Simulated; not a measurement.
# HgTe: how the settings move a relaxation

How sensitive is a relaxation of HgTe to its settings? A reference run comes first, then one run with altered input.

Method: reference: DFT, r2SCAN, PAW with the program's default frozen-core files, scalar-relativistic; relaxation of cell and atoms.

### Step 1. The system as given

Symmetry: F-43m, No. 216, cubic system. The conventional cell has a = 6.429 Å, b = 6.429 Å, c = 6.429 Å, α = 90.00°, β = 90.00°, γ = 90.00°. Hg (site symmetry -43m) is surrounded by 4 Te at 2.78 Å. Around Te (site symmetry -43m) lie 4 Hg at 2.78 Å.

Structure file:

```
CELL_PARAMETERS angstrom
0.00000 3.21450 3.21450
3.21450 0.00000 3.21450
3.21450 3.21450 0.00000
ATOMIC_POSITIONS crystal
Hg 0.00000 0.00000 0.00000
Te 0.75000 0.75000 0.75000
```

### Step 2. Baseline

Contents of input.yaml:

```yaml
crystal:
  lattice:
    - [0.0, 3.2145, 3.2145]
    - [3.2145, 0.0, 3.2145]
    - [3.2145, 3.2145, 0.0]
  atoms:
    - { symbol: Hg, position: [0.0, 0.0, 0.0] }
    - { symbol: Te, position: [0.75, 0.75, 0.75] }
kpoints:
  mp_grid: { grid: [10, 10, 10] }
scf:
  occupations: { method: fermi_dirac, width: 0.1 }
hamiltonian:
  xc: r2scan
  pseudopotentials: { kind: paw }
relax:
  f_tol: 0.002
  max_steps: 80
  cell: {}
output:
  forces: true
  stress: true
```

Launch:

```bash
> dft run input.yaml --threads 1 --pin off --max-ram 3072MiB --backend cpu --events-out ev --progress --plain --runs-dir out
```

### Step 3. Changed: preconditioner kerker

input.yaml, as its differences from that of step 2:

```diff
@@ -12,2 +12,3 @@
   occupations: { method: fermi_dirac, width: 0.1 }
+  mixing: { preconditioner: kerker }
 hamiltonian:
```

Before running it: what results should come out? Wanted: for each run, ending; energy change; pressure; gap; force.

**Answer**, as computed:

```csv
run,ending,energy change,pressure (GPa),gap (eV),force (eV/Å),cycles,time
reference,converged,0,0.0,0.00,0.00,32,50 s
1: preconditioner kerker,converged,0.0 meV/atom,0.0,0.00,0.00,34,50 s
```

The changed mixing doesn't alter the result here (within 0.5 meV/atom). Cost: 34 SCF cycles against 32. Semilocal functionals close small gaps, so the missing gap need not be the real solid's.

**Sources of the measured values.**

All values refer to zinc-blende HgTe, a semimetal with inverted band order.

Terahertz cyclotron resonance, measured in transmission at 40 K on epitaxial films between $\mathrm{Cd_{0.6}Hg_{0.4}Te}$ layers, gives masses of surface states, not of bulk band edges. For the bottom surface they are $0.043\,m_0$ in a partially relaxed 200 nm (013) film, $0.038\,m_0$ in a fully strained 80 nm (013) film and $0.030\,m_0$ in a fully strained 80 nm (001) film [1]. The top surface of the 200 nm film gives $0.031\,m_0$ [1]. Because the mass of a linearly dispersing state grows with the Fermi energy, differing carrier densities may explain part of this spread.

Magnetotransport and capacitance at 0.2 K on a 200 nm (013) film, strained to about 60% of full matching with CdTe, lead to an indirect bulk gap of about 3 meV, a rough estimate scaled from the gap of fully strained films [5]. This gap is a product of strain; unstrained cubic HgTe has none, since the $\Gamma_8$ states are degenerate at the zone centre.

Angle-resolved photoemission on a strained (001) film on CdTe places the conduction-band bottom about 50 meV below the Fermi level at room temperature, whereas at 40 K the band is not seen below that level [4]. The energy is therefore a band position relative to a temperature-dependent Fermi level, not a gap. The Hg $5d_{5/2}$ level has a total width of about 1 eV, which the source, supported by theory, takes as evidence of marked $p$–$d$ hybridization [4].

For the band edges at $\Gamma$, experimental values quoted from earlier work are $E(\Gamma_6)-E(\Gamma_8)=-0.29$ and $-0.30$ eV, and a spin-orbit splitting $E(\Gamma_8)-E(\Gamma_7)=0.91$ eV [2], [3]. This splitting is smaller than the value of roughly 1.1 eV that is common in band models. Warming raises $\Gamma_6$ relative to $\Gamma_8$, so the inversion weakens with temperature and a static calculation is best compared with low-temperature data.

Raman spectroscopy, also quoted from earlier work, puts the zone-centre transverse optical mode at $116\ \mathrm{cm^{-1}}$ [2], [3]. The quoted experimental elastic constants are $C_{11}=59.7$, $C_{12}=41.5$ and $C_{44}=22.6$ GPa [2], [3]; the first two lie above the commonly tabulated room-temperature values of roughly 54 and 37 GPa.

Thermopower measurements at 290 K on an n-type sintered polycrystal with $3.5\times10^{17}$ carriers per $\mathrm{cm^3}$ give $-136\ \mathrm{\mu V/K}$, against $-91\ \mathrm{\mu V/K}$ quoted for a p-type sample [2], [3]. Before annealing, the sintered disk had a density of $7.98\pm0.17\ \mathrm{g/cm^3}$, slightly below the fully dense value [2], [3]; it is not a precise test of the cell volume.

Sources

[1] "Cyclotron resonance induced photogalvanic effect in surface states of 200 nm thick strained HgTe films" (2019, arXiv:1902.02972)
[2] "Semi-metals as potential thermoelectric materials: case of HgTe" (2018, arXiv:1801.04324)
[3] "Semi-metals as potential thermoelectric materials" (2018, doi:10.1038/s41598-018-28043-3)
[4] "Topological band inversion in HgTe(001): surface and bulk signatures from photoemission" (2022, arXiv:2212.05425)
[5] "Topological surface states in thick partially relaxed HgTe film" (2018, arXiv:1811.03385)

Cost: two timed runs behind this (inputs of 2 atoms) needed 50 s of wall time each, on one thread of Intel Xeon 6975P-C (Granite Rapids). For example: r2SCAN relaxation, 50 s. The hosts were shared, and the program was a development build.
